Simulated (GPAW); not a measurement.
# ZrSe2 (P-3m1) in GPAW: further runs

One crystal, ZrSe2, is run at these levels: PBE, PBE+D3(BJ), revPBE+D4, BLYP+D3(BJ); tasks: single point, relaxation of cell and atoms.

Program: GPAW 26.7.0. These are calculated values, not measurements. Logs are shortened: lines on timing, memory, paths and dates and some standing lists are left out, and cuts for length are marked. The log counts tension as positive stress, the text compression.

**1. Starting point**

The structure is trigonal, space group P-3m1 (No. 164). Conventional cell: a = 3.798 Å, b = 3.798 Å, c = 6.192 Å, α = 90.00°, β = 90.00°, γ = 120.00°. Zr (site symmetry -3m) is surrounded by 6 Se at 2.68 Å. Se (site symmetry 3m) is surrounded by 3 Zr at 2.68 Å.

**2. Single point, PBE**

run.py

```python
from ase import Atoms
from ase.dft.bandgap import bandgap
from ase.io import write
from ase.units import Bohr, GPa
from gpaw import GPAW, PW
from gpaw.elf import elf_from_dft_calculation

atoms = Atoms(['Zr', 'Se', 'Se'],
              cell=[[3.798, 0.0, 0.0],
                    [-1.899, 3.2891644836, 0.0],
                    [0.0, 0.0, 6.192]],
              scaled_positions=[[0.0, 0.0, 0.0],
                                [0.6666666667, 0.3333333333, 0.75],
                                [0.3333333333, 0.6666666667, 0.25]],
              pbc=True)

calc = GPAW(mode=PW(600),
            xc='PBE',
            kpts={'size': (8, 8, 5), 'gamma': True},
            occupations={'name': 'methfessel-paxton', 'order': 0, 'width': 0.028000000000000004},
            nbands=24,
            convergence={'density': 1e-05, 'energy': 1e-05},
            maxiter=150,
            txt='gpaw.txt')
atoms.calc = calc
energy = atoms.get_potential_energy()
forces = atoms.get_forces()
stress = atoms.get_stress()
calc.write('gs.gpw')
write('result.traj', atoms)
print(f'Energy: {energy:.6f} eV')
print('Forces (eV/A):')
print(forces.round(4))
print('Stress (GPa):', (stress / GPa).round(3))
print('Fermi level:', round(calc.get_fermi_level(), 4), 'eV')
print(f'Gap: {bandgap(calc)[0]:.4f} eV, direct: {bandgap(calc, direct=True)[0]:.4f} eV')

# fields on the real-space grid
write('density.cube', atoms, data=calc.get_pseudo_density() * Bohr**3)
write('potential.cube', atoms, data=calc.get_electrostatic_potential())
write('elf.cube', atoms, data=elf_from_dft_calculation(calc).data)
```

Potentials or basis: GPAW PAW data sets (gpaw-data 1.2.1), pw.

On the command line:

```
> OMP_NUM_THREADS=1 python run.py
```

gpaw.txt:

```text
__  _  _
 | _ |_)|_||  |
 |__||  | ||/\| - 26.7.0

Input parameters:
  mode=PW(ecut=600.0),
  convergence={'density': 1e-05, 'energy': 1e-05},
  kpts=MonkhorstPack(size=(8, 8, 5), gamma=True),
  maxiter=150,
  nbands=24,
  occupations=Occupations(name='methfessel-paxton', order=0, width=0.028000000000000004),
  xc=XC(name='PBE')

Diagonalizing LCAO Hamiltonian
Converting LCAO to pw mode

            Se

        Se

       Zr

Atoms  # Å, Bohr magnetons
|   | symbol |         x |        y |        z |    initial magnetic moments |
|---|--------|-----------|----------|----------|-----------------------------|
| 0 |     Zr |  0.000000 | 0.000000 | 0.000000 | ( 0.0000,  0.0000,  0.0000) |
| 1 |     Se |  1.899000 | 1.096388 | 4.644000 | ( 0.0000,  0.0000,  0.0000) |
| 2 |     Se | -0.000000 | 2.192776 | 1.548000 | ( 0.0000,  0.0000,  0.0000) |

Unit cell  # Å
| periodic |         x |        y |        z |  lengths |     angles |
|----------|-----------|----------|----------|----------|------------|
|      yes |  3.798000 | 0.000000 | 0.000000 | 3.798000 |  90.000000 |
|      yes | -1.899000 | 3.289164 | 0.000000 | 3.798000 |  90.000000 |
|      yes |  0.000000 | 0.000000 | 6.192000 | 6.192000 | 120.000000 |

Number of symmetries: 12
Symmetry operations  # r_c * U_cc + t_c -> r_c
|    | kind |            matrix            |
|----|------|------------------------------|
|  0 |  σ   |  1, 1, 0,  0,-1, 0,  0, 0, 1 |
|  1 |  S6  |  1, 1, 0, -1, 0, 0,  0, 0,-1 |
|  2 |  E   |  1, 0, 0,  0, 1, 0,  0, 0, 1 |
|  3 |  C2  |  1, 0, 0, -1,-1, 0,  0, 0,-1 |
|  4 |  C2  |  0, 1, 0,  1, 0, 0,  0, 0,-1 |
|  5 |  C3  |  0, 1, 0, -1,-1, 0,  0, 0, 1 |
|  6 |  S6  |  0,-1, 0,  1, 1, 0,  0, 0,-1 |
|  7 |  σ   |  0,-1, 0, -1, 0, 0,  0, 0, 1 |
|  8 |  σ   | -1, 0, 0,  1, 1, 0,  0, 0, 1 |
|  9 |  i   | -1, 0, 0,  0,-1, 0,  0, 0,-1 |
| 10 |  C3  | -1,-1, 0,  1, 0, 0,  0, 0, 1 |
| 11 |  C2  | -1,-1, 0,  0, 1, 0,  0, 0,-1 |

BZ-sampling:
  Number of BZ points: 320
  Number of IBZ points: 40

  Monkhorst-Pack size: [8, 8, 5]
  Monkhorst-Pack shift: [0.0625, 0.0625, 0.0]

K-points  # in reciprocal-cell coordinates
|     |                                coordinates |     weight |
|-----|--------------------------------------------|------------|
|   0 | (  0.00000000,   0.00000000,   0.00000000) | 0.00312500 |
|   1 | (  0.00000000,   0.00000000,   0.20000000) | 0.00625000 |
|   2 | (  0.00000000,   0.00000000,   0.40000000) | 0.00625000 |
|   3 | (  0.12500000,   0.00000000,  -0.40000000) | 0.01875000 |
|   4 | (  0.12500000,   0.00000000,  -0.20000000) | 0.01875000 |
|   5 | (  0.12500000,   0.00000000,   0.00000000) | 0.01875000 |
|   6 | (  0.12500000,   0.00000000,   0.20000000) | 0.01875000 |
|   7 | (  0.12500000,   0.00000000,   0.40000000) | 0.01875000 |
|   8 | (  0.25000000,  -0.12500000,   0.00000000) | 0.01875000 |
|   9 | (  0.25000000,  -0.12500000,   0.20000000) | 0.03750000 |
| ... |                                            |            |
|  39 | (  0.50000000,   0.50000000,   0.40000000) | 0.01875000 |

Plane wave coefficients: 2611
Cutoff: 600.0 eV

Spin-components: 1 (collinear spins)
Bands:           24
Projectors:      16
Spin-degeneracy: 2
Datatype:        complex128

Parallelization:
  kpt:    1
  domain: 1
  band:   1

Density:
  Valence electrons: 24.0
  Components: 1
  Grid points: [24 24 35]
  Charge: 0.0  # |e|

Potential:
  Grid points: [24 24 35]

species:
  Zr:
    name:    Zirconium
    Z:       40.0
    valence: 12
    core:    28
    charge:  0.0  # [|e|]
    compensation charges:
      type: gauss
      rc: 0.40  # [Å]
      lmax: 2
    cutoffs:
      filter: 2.39  # [Å]
      core: 1.59  # [Å]
    projectors
    | kind |    occ | energy [eV] | rcut [Å] |
    |------|--------|-------------|----------|
    |   4s |  2.000 |     -54.478 |    1.323 |
    |   5s |  2.000 |      -4.438 |    1.323 |
    |   4p |  6.000 |     -32.467 |    1.334 |
    |   5p |  0.000 |      -1.470 |    1.334 |
    |   4d |  2.000 |      -3.600 |    1.244 |
    |    d |        |      23.611 |    1.244 |

    Using partial waves for Zr as LCAO basis

  Se:
    name:    Selenium
    Z:       34.0
    valence: 6
    core:    28
    charge:  0.0  # [|e|]
    compensation charges:
      type: gauss
      rc: 0.27  # [Å]
      lmax: 2
    cutoffs:
      filter: 1.77  # [Å]
      core: 2.67  # [Å]
    projectors
    | kind |    occ | energy [eV] | rcut [Å] |
    |------|--------|-------------|----------|
    |   4s |  2.000 |     -17.277 |    0.847 |
    |   4p |  4.000 |      -6.512 |    1.005 |
    |    s |        |       9.935 |    0.847 |
    |    p |        |      20.699 |    1.005 |
    |    d |        |       0.000 |    0.847 |

    Using partial waves for Se as LCAO basis

Reference energy: -230100.635496  # eV

eigensolver:
  PPCG
  Converge bands: occupied
  niter=2

density mixing:
  MSR1-Mixer
  Pratt-step length: 0.05
  Maximum mixing coefficient: 0.75
  Old densities: 10
  SVD Regularization: 0.005
  Good broyden scale: 1.0
  Trust region scale: 1.0
  Backstep threshold: 4.0
  History deletion threshold: 6.0
  Fourier metric: weight=20.0, sigma=0.015

occupation numbers:
  Methfessel-Paxton:
    width: 0.0280  # eV
    order: 0

poisson solver:
  ecut: 4800.0  # eV

xc functional:
  name: PBE with 2 nearest neighbor stencil

convergence criteria:
- Maximum integral of absolute [dens]ity change: 1e-05 electrons / valence electron
- Maximum [total energy] change in last 3 cyles: 1e-05 eV / valence electron
- Maximum integral of absolute [eigenst]ate change: 4e-08 eV^2 / valence electron
maximum number of iterations: 150

SCF iterations
|iter     | |      energy | eigst |  dens |
|---------|-|-------------|-------|-------|
|iter:   1| |  -18.863790 | +0.06 |       |
|iter:   2| |  -18.764515 | -1.91 | -1.10 |
|iter:   3| |  -18.460198 | -1.53 | -1.14 |
|iter:   4| |  -18.463614 | -2.39 | -1.62 |
|iter:   5| |  -18.460115 | -3.05 | -1.91 |
|iter:   6| |  -18.458195 | -3.52 | -2.11 |
|iter:   7| |  -18.458210 | -5.37 | -3.27 |
|iter:   8| |  -18.458212c| -6.49 | -3.69 |
|iter:   9| |  -18.458212c| -7.55c| -4.46 |
|iter:  10| |  -18.458212c| -8.57c| -5.44c|

Converged in 10 steps
Energy contributions relative to reference atoms: (reference = -230100.635496)

Energy contributions:
  Kinetic:          24.266876
  Coulomb:         -26.465815
  Zero:              0.280494
  External:          0.000000
  Xc:              -16.539768
  Entropy:          -0.000000
  Spinorbit:         0.000000
  ----------------------------
  Free energy:     -18.458212
  Extrapolated:    -18.458212

dipole moment: (-6.929340, -12.001969, -22.594247)  # |e|*Ang

Fermi level: 5.834
Eigenvalues  # (at kpt = [0.000, 0.000, 0.000])
| band index |      eig [eV] | occ [0-2] |
|------------|---------------|-----------|
|          0 |       -43.854 |     2.000 |
|        ... |               |           |
|          4 |        -7.580 |     2.000 |
|          5 |        -6.324 |     2.000 |
|          6 |         0.951 |     2.000 |
|          7 |         2.896 |     2.000 |
|          8 |         2.896 |     2.000 |
|          9 |         5.563 |     2.000 |
[... 8 lines left out ...]
|         18 |        10.687 |     0.000 |
|         19 |        14.587 |     0.000 |
|        ... |               |           |
|         23 |        18.568 |     0.000 |

Gap: 0.412 eV
Transition (v -> c):
  (s=0, k=0, n=11, [0.00, 0.00, 0.00]) -> (s=0, k=39, n=12, [0.50, 0.50, 0.40])
Direct/indirect transitions are different
Direct gap: 1.052 eV
Transition at: (s=0, k=0, n=11, [0.00, 0.00, 0.00])

Forces  # eV/Ang
|        x |        y |        z |
|----------|----------|----------|
|  0.00000 |  0.00000 |  0.00000 |  # Zr   0
|  0.00000 | -0.00000 | -0.25855 |  # Se   1
| -0.00000 |  0.00000 |  0.25855 |  # Se   2

Stress tensor  # eV/Ang^3
|         x |         y |         z |
|-----------|-----------|-----------|
| -0.007016 |  0.000000 |  0.000000 |
|  0.000000 | -0.007016 |  0.000000 |
|  0.000000 |  0.000000 | -0.017866 |

# Writing to gs.gpw (mode='')
```

Run time: 35 s. Hardware: 1 thread of Intel Xeon Platinum 8488C (Sapphire Rapids), shared host; peak memory 0.22 GiB.

What came out:

```yaml
Free_energy: -18.4582 eV
Pressure: 1.7 GPa
Largest_force: 0.259 eV/Å
Band_gap_on_the_k_mesh: 0.41 eV, indirect (least direct gap 1.05 eV)
```

Forces in eV/Å, atoms in the order of the input:
```
Zr   0.000  0.000  0.000
Se   0.000  0.000 -0.259
Se   0.000  0.000  0.259
```

Stress tensor (GPa, compression positive):
```
1.12 0.00 0.00
0.00 1.12 0.00
0.00 0.00 2.86
```

Caveat: an odd mesh through Γ misses points on the zone boundary, where band edges often lie; this functional lacks dispersion, which binds the layers, so the pressure and a relaxed spacing across them are unreliable.

**3. Relaxation of cell and atoms, PBE+D3(BJ)**

run.py

```python
from ase.calculators.mixing import SumCalculator
from ase.filters import FrechetCellFilter
from ase.io import read, write
from ase.optimize import FIRE
from dftd3.ase import DFTD3
from gpaw import GPAW, PW

atoms = read('POSCAR')

calc = GPAW(mode=PW(600),
            xc='PBE',
            kpts={'size': (8, 8, 5), 'gamma': True},
            occupations={'name': 'fermi-dirac', 'width': 0.05},
            nbands=24,
            convergence={'density': 1e-05, 'forces': 0.0001},
            maxiter=150,
            txt='gpaw.txt')
atoms.calc = SumCalculator([calc, DFTD3(method='pbe', damping='d3bj')])
opt = FIRE(FrechetCellFilter(atoms), trajectory='relax.traj', logfile='-')
done = opt.run(fmax=0.01, steps=40)
calc.write('gs.gpw')
write('result.traj', atoms)
print('Converged:', done)
print('Cell:', atoms.cell.cellpar().round(4))
print('Volume:', round(atoms.get_volume(), 4))
print(atoms.get_scaled_positions().round(5))
```

POSCAR

```
ZrSe2
1.0
    3.7980000000      0.0000000000      0.0000000000
   -1.8990000000      3.2891644836      0.0000000000
    0.0000000000      0.0000000000      6.1920000000
Zr Se
1 2
Direct
    0.0000000000      0.0000000000      0.0000000000
    0.6666666667      0.3333333333      0.7500000000
    0.3333333333      0.6666666667      0.2500000000
```

Potentials or basis: GPAW PAW data sets (gpaw-data 1.2.1), pw.

On the command line:

```
> OMP_NUM_THREADS=1 python run.py
```

Run time: 16 min. Hardware: 1 thread of Intel Xeon Platinum 8488C (Sapphire Rapids), shared host; peak memory 0.44 GiB.

Results (log left out):

```yaml
Free_energy: -19.6341 eV
Relaxed_volume: 24.18 Å³/atom
Relaxed_cell: a = 3.734 Å, b = 3.734 Å, c = 6.010 Å, α = 90.00°, β = 90.00°, γ = 120.00°
Space_group_after_relaxing_to_0.05_Å: P-3m1 (No. 164)
Energy_gained_by_relaxing: 11.1 meV/atom
Ionic_steps: 35
Pressure_after_relaxing: 0.0 GPa
Largest_force_after_relaxing: 0.003 eV/Å
Band_gap_on_the_k_mesh: none (metal or under the smearing width)
Dispersion_energy_per_atom: -0.408 eV
```

Forces in eV/Å, atoms in the order of the input:
```
Zr   0.000  0.000  0.000
Se   0.000  0.000  0.003
Se   0.000  0.000 -0.003
```

The path:
```csv
step,energy change (eV),largest force (eV/Å),pressure (GPa),volume (Å³)
1,0.0000,0.2732,-0.76,77.35
2,-0.0023,0.2549,-0.79,77.26
3,-0.0065,0.2208,-0.82,77.06
4,-0.0118,0.1757,-0.85,76.77
5,-0.0173,0.1265,-0.83,76.36
6,-0.0220,0.0811,-0.74,75.83
7,-0.0255,0.0470,-0.56,75.20
8,-0.0273,0.0285,-0.28,74.48
9,-0.0277,0.0212,0.07,73.69
10,-0.0278,0.0209,0.06,73.69
11,-0.0279,0.0205,0.05,73.69
12,-0.0282,0.0199,0.04,73.70
13,-0.0285,0.0192,0.01,73.71
14,-0.0288,0.0187,-0.01,73.71
15,-0.0292,0.0184,-0.03,73.72
16,-0.0296,0.0185,-0.06,73.72
17,-0.0301,0.0193,-0.08,73.72
18,-0.0306,0.0209,-0.11,73.71
19,-0.0312,0.0237,-0.13,73.69
20,-0.0317,0.0275,-0.14,73.65
21,-0.0322,0.0319,-0.15,73.58
22,-0.0327,0.0353,-0.14,73.48
23,-0.0330,0.0355,-0.13,73.34
24,-0.0332,0.0302,-0.12,73.15
25,-0.0333,0.0186,-0.09,72.91
26,-0.0332,0.0023,-0.05,72.63
27,-0.0332,0.0024,-0.05,72.63
28,-0.0332,0.0024,-0.04,72.62
29,-0.0332,0.0024,-0.04,72.61
30,-0.0333,0.0022,-0.03,72.60
31,-0.0333,0.0018,-0.02,72.59
32,-0.0333,0.0012,-0.01,72.58
33,-0.0333,0.0003,0.00,72.57
34,-0.0333,0.0011,0.01,72.56
35,-0.0333,0.0030,0.02,72.55
```

Final structure:
```
Zr Se
1.0
     3.73362    0.00000    0.00000
    -1.86681    3.23341    0.00000
     0.00000    0.00000    6.00980
Zr Se
1 2
Direct
  0.00000 0.00000 0.00000
  0.66667 0.33333 0.73442
  0.33333 0.66667 0.26558
```

Levels at points of the mesh, in eV from the Fermi level:
| k point | band 8 | band 9 | band 10 | band 11 | band 12 | band 13 | band 14 | band 15 | band 16 | band 17 |
| --- | --- | --- | --- | --- | --- | --- | --- | --- | --- | --- |
| (0.00, 0.00, 0.00) | -2.76 | -2.76 | -0.10 | -0.10 | 0.03 | 0.95 | 0.95 | 1.24 | 3.97 | 3.97 |
| (0.50, 0.50, 0.00) | -3.16 | -2.97 | -2.58 | -2.53 | -1.56 | 0.27 | 2.54 | 2.96 | 4.65 | 5.01 |

Caveat: the real-space grid changes only in steps as the cell moves.

**4. Relaxation of cell and atoms, revPBE+D4**

run.py

```python
from ase import Atoms
from ase.calculators.mixing import SumCalculator
from ase.filters import FrechetCellFilter
from ase.io import write
from ase.optimize import BFGS
from dftd4.ase import DFTD4
from gpaw import GPAW, PW

atoms = Atoms(['Zr', 'Se', 'Se'],
              cell=[[3.798, 0.0, 0.0],
                    [-1.899, 3.2891644836, 0.0],
                    [0.0, 0.0, 6.192]],
              scaled_positions=[[0.0, 0.0, 0.0],
                                [0.6666666667, 0.3333333333, 0.75],
                                [0.3333333333, 0.6666666667, 0.25]],
              pbc=True)

calc = GPAW(mode=PW(600),
            xc='revPBE',
            kpts={'size': (8, 8, 5), 'gamma': True},
            occupations={'name': 'fermi-dirac', 'width': 0.05},
            nbands=24,
            convergence={'density': 1e-05, 'forces': 0.0001},
            maxiter=150,
            txt='gpaw.txt')
atoms.calc = SumCalculator([calc, DFTD4(method='revpbe')])
opt = BFGS(FrechetCellFilter(atoms), trajectory='relax.traj', logfile='-')
done = opt.run(fmax=0.01, steps=60)
calc.write('gs.gpw')
write('result.traj', atoms)
print('Converged:', done)
print('Cell:', atoms.cell.cellpar().round(4))
print('Volume:', round(atoms.get_volume(), 4))
print(atoms.get_scaled_positions().round(5))
```

Potentials or basis: the program's PAW data sets (release 1.2.1) made for this functional, pw.

On the command line:

```
> OMP_NUM_THREADS=1 python run.py
```

It took 12 min on 1 thread of Intel Xeon Platinum 8488C (Sapphire Rapids), shared host; peak memory 0.74 GiB.

The run converged. Its results:

| Quantity | Value |
| --- | --- |
| Free energy | -19.0971 eV |
| Relaxed volume | 24.48 Å³/atom |
| Relaxed cell | a = 3.741 Å, b = 3.741 Å, c = 6.057 Å, α = 90.00°, β = 90.00°, γ = 120.00° |
| Space group after relaxing (to 0.05 Å) | P-3m1 (No. 164) |
| Energy gained by relaxing | 9.6 meV/atom |
| Ionic steps | 11 |
| Pressure after relaxing | 0.0 GPa |
| Band gap on the k mesh | 0.13 eV, indirect (least direct gap 0.99 eV) |
| Dispersion energy per atom | -0.543 eV |

Step by step:
| step | energy change (eV) | largest force (eV/Å) | pressure (GPa) | volume (Å³) |
| --- | --- | --- | --- | --- |
| 1 | 0.0000 | 0.3225 | -0.33 | 77.35 |
| 2 | -0.0036 | 0.2772 | -0.47 | 77.29 |
| 3 | -0.0183 | 0.0593 | -1.35 | 76.53 |
| 4 | -0.0202 | 0.0596 | -1.19 | 76.21 |
| 5 | -0.0245 | 0.0257 | -0.08 | 74.69 |
| 6 | -0.0248 | 0.0376 | -0.01 | 74.62 |
| 7 | -0.0264 | 0.0915 | 0.34 | 74.08 |
| 8 | -0.0276 | 0.0958 | 0.44 | 73.62 |
| 9 | -0.0285 | 0.0513 | 0.27 | 73.33 |
| 10 | -0.0288 | 0.0120 | 0.06 | 73.38 |
| 11 | -0.0288 | 0.0003 | 0.00 | 73.43 |

Final structure:
```yaml
crystal:
  lattice:
    - [3.74132, 0.00000, 0.00001]
    - [-1.87066, 3.24008, -0.00001]
    - [0.00002, -0.00001, 6.05740]
  atoms:
    - { symbol: Zr, position: [0.00000, 0.00000, 0.00000] }
    - { symbol: Se, position: [0.66667, 0.33333, 0.73623] }
    - { symbol: Se, position: [0.33333, 0.66667, 0.26377] }
```

Levels at points of the mesh, in eV from the valence-band top:
```csv
k point,band 9,band 10,band 11,band 12,band 13,band 14,band 15,band 16
"(0.00, 0.00, 0.00)",-2.72,-0.09,-0.09,0.00,0.99,0.99,1.29,4.00
"(0.50, 0.00, 0.00)",-2.92,-2.55,-2.47,-1.51,0.32,2.56,2.97,4.69
"(0.50, 0.50, 0.00)",-2.92,-2.55,-2.47,-1.51,0.32,2.56,2.97,4.69
```

Caveat: the real-space grid changes only in steps as the cell moves; an odd mesh through Γ misses points on the zone boundary, where band edges often lie. revPBE gaps usually lie below the measured ones, often by a third to a half.

(Continued in part 2 of 2.)
